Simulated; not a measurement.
**Two runs on NaHF2**

The cell is the one relaxed in the Materials Project (mp-27837), not relaxed further here; entries there can be hypothetical.

First run: DFT, PBE, PAW with the program's default frozen-core files, scalar-relativistic.

Command: `dft run input.yaml --threads 1 --pin off --max-ram 4096MiB --backend cpu --events-out ev --progress --plain --runs-dir out` The run took 24 s on 1 thread of Intel(R) Xeon(R) 6975P-C (Granite Rapids), on a shared host.

```yaml
crystal:
  lattice:
    - [1.6972920983, 0.9799320498, 4.5708320076]
    - [-1.6972920983, 0.9799320498, 4.5708320076]
    - [0.0, -1.9598640997, 4.5708320076]
  atoms:
    - { symbol: Na, position: [0.0, 0.0, 0.0] }
    - { symbol: H, position: [0.5, 0.5, 0.5] }
    - { symbol: F, position: [0.58291882, 0.58291882, 0.58291882] }
    - { symbol: F, position: [0.41708118, 0.41708118, 0.41708118] }
kpoints:
  mp_grid: { grid: [10, 10, 10] }
  band_path:
    path:
      - [0.0, 0.0, 0.0]
      - [0.5, 0.5, 0.5]
      - [0.8026918246, 0.1973081754, 0.5]
      - [0.5, -0.1973081754, 0.1973081754]
      - [0.5, 0.0, 0.0]
      - [0.0, 0.0, 0.0]
      - [0.3486540877, -0.3486540877, 0.0]
      - [0.6513459123, 0.0, 0.3486540877]
      - [0.5, 0.0, 0.5]
    npoints: 14
scf:
  occupations: { method: fermi_dirac, width: 0.03 }
hamiltonian:
  xc: pbe
  pseudopotentials: { kind: paw }
output:
  forces: true
  stress: true
  eigenvalues: true
  efg: { contact_densities: true }
  populations: true
  bader: true
  dos: { projected: true, de: 0.2, e_range: [-14, 8] }
  write_density: true
  write_potential: true
  elf: true
  volumetric_format: npy
```

Result: converged; pressure 3.50 GPa; largest force 0.035 eV/Å; gap on the k mesh 7.13 eV; 6 SCF iterations.

The input is then changed:

```diff
@@ -25,6 +25,7 @@
 scf:
   occupations: { method: fermi_dirac, width: 0.03 }
+  n_extra_bands: 2
 hamiltonian:
-  xc: pbe
+  xc: r2scan
   pseudopotentials: { kind: paw }
 output:
@@ -34,9 +35,8 @@
   efg: { contact_densities: true }
   populations: true
-  bader: true
-  dos: { projected: true, de: 0.2, e_range: [-14, 8] }
   write_density: true
   write_potential: true
   elf: true
   volumetric_format: npy
+accuracy: low
```

**Question.** Predict the outcome of the changed run.

**Answer.** It converged; pressure 0.47 GPa; largest force 0.105 eV/Å; gap on the k mesh 7.88 eV; 6 SCF iterations.
